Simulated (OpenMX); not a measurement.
Crystal: Mg2Ge.

```xyz
3
Lattice="0.0000 3.1890 3.1890 3.1890 0.0000 3.1890 3.1890 3.1890 0.0000" Properties=species:S:1:pos:R:3 pbc="T T T"
Ge    0.0240    0.0022   -0.0280
Mg    4.7824    4.7555    4.7935
Mg    1.5980    1.5903    1.5909
```

The cell isn't the ideal one: atoms moved at random, drawn with an rms of 0.05 Å.

Base run:

```yaml
Program: OpenMX 3.8.5
Functional: PBE
Potentials_or_basis: OpenMX 2013 PBE set, Ge7.0-s3p2d2, Mg7.0-s3p2d1, grid cutoff 500 Ry
k_mesh: 11 × 11 × 11
Occupations: fermi-dirac, width 0.05 eV
Spin: no spin polarisation
```

Its results: band gap on the k mesh 0.18 eV, indirect (least direct gap 1.18 eV); pressure 2.1 GPa; largest force 0.205 eV/Å.

Q: After a change of settings the same cell gave: band gap on the k mesh 0.38 eV, indirect (least direct gap 1.17 eV); pressure 2.0 GPa; largest force 0.202 eV/Å. Which change was it?
A. potentials or basis from OpenMX 2013 PBE set, Ge7.0-s3p2d2, Mg7.0-s3p2d1, grid cutoff 500 Ry to OpenMX 2013 PBE set, Ge7.0-s2p2d1, Mg7.0-s3p2, grid cutoff 500 Ry; k mesh from 11 × 11 × 11 to 7 × 7 × 7
B. k mesh from 11 × 11 × 11 to 3 × 3 × 3
C. k mesh from 11 × 11 × 11 to 5 × 5 × 5

A: C.

Caveats: an odd mesh through Γ misses points on the zone boundary, where band edges often lie; the basis of atomic orbitals isn't converged, which shifts pressures, moduli and gaps.

Cost: 6 timed runs behind this (PBE single point; inputs of 3 atoms) needed 93 s to 4.2 min of wall time each (median 2.4 min), on one thread of Arm Neoverse N1. Launch command: `openmx Mg2Ge.dat -nt 1 > Mg2Ge.std`. The hosts were shared, so the times are rough.
